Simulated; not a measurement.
## MgZn2O3: do energies and stresses tell the same story?

All numbers below come from DFT PBE, scalar-relativistic, plane waves, PAW.

Plane waves to 420 eV, a k mesh through Γ of 12×12×4 on the computed 6-atom cell and Gaussian smearing (0.02 eV); no spin polarisation.

Relaxed cell: P-3m1, a = 3.048 Å, b = 3.048 Å, c = 7.438 Å, α = 90.00°, β = 90.00°, γ = 120.00°, 6 atoms in the primitive cell. Whether it is the stable form of this composition wasn't checked.

Energies at zero smearing and pressures from the stress tensor, at volumes with shape and atoms relaxed:
| V (Å³/atom) | E − E(first) (meV/atom) | P (GPa) |
| --- | --- | --- |
| 8.777 | 0.00 | 26.97 |
| 9.076 | -42.22 | 18.49 |
| 9.375 | -69.86 | 11.30 |
| 9.674 | -85.11 | 5.20 |
| 9.973 | -89.82 | 0.00 |
| 10.273 | -85.60 | -4.42 |
| 10.572 | -73.74 | -8.18 |
| 10.971 | -48.00 | -12.34 |

Task: Check P = −dE/dV between neighbouring volumes, and get the bulk modulus from the pressures alone.

Result: With 1 eV/Å³ = 160.2 GPa:
```json
{"middle V (Å³/atom)": "8.926", "−ΔE/ΔV (GPa)": "22.608", "mean P (GPa)": "22.733"}
{"middle V (Å³/atom)": "9.225", "−ΔE/ΔV (GPa)": "14.803", "mean P (GPa)": "14.899"}
{"middle V (Å³/atom)": "9.525", "−ΔE/ΔV (GPa)": "8.165", "mean P (GPa)": "8.249"}
{"middle V (Å³/atom)": "9.824", "−ΔE/ΔV (GPa)": "2.522", "mean P (GPa)": "2.598"}
{"middle V (Å³/atom)": "10.123", "−ΔE/ΔV (GPa)": "-2.260", "mean P (GPa)": "-2.212"}
{"middle V (Å³/atom)": "10.422", "−ΔE/ΔV (GPa)": "-6.352", "mean P (GPa)": "-6.304"}
{"middle V (Å³/atom)": "10.771", "−ΔE/ΔV (GPa)": "-10.335", "mean P (GPa)": "-10.263"}
```

The two differ by 0.13 GPa at most. The mean of two end pressures misses the average over a step by about ΔV² P″/12, up to 0.12 GPa here; with that taken off 0.01 GPa remains. Around V = 9.973 Å³/atom, the two neighbours give B = −V ΔP/ΔV = 9.973 × 9.62 / 0.598 = 160.3 GPa, against B0 = 159.4 GPa from the Birch–Murnaghan fit of the energies.

Wall time of the runs with 6 atoms in the input, where recorded: PBE cell relaxation, 12 s on 4 threads of Arm Neoverse V2; PBE fixed-volume relaxation (7 runs), 19 to 25 s each on one thread (processor not recorded); PBE single point, 52 s on one thread (processor not recorded). This isn't a like-for-like benchmark. Some hosts were shared with other jobs. The program was a development build.
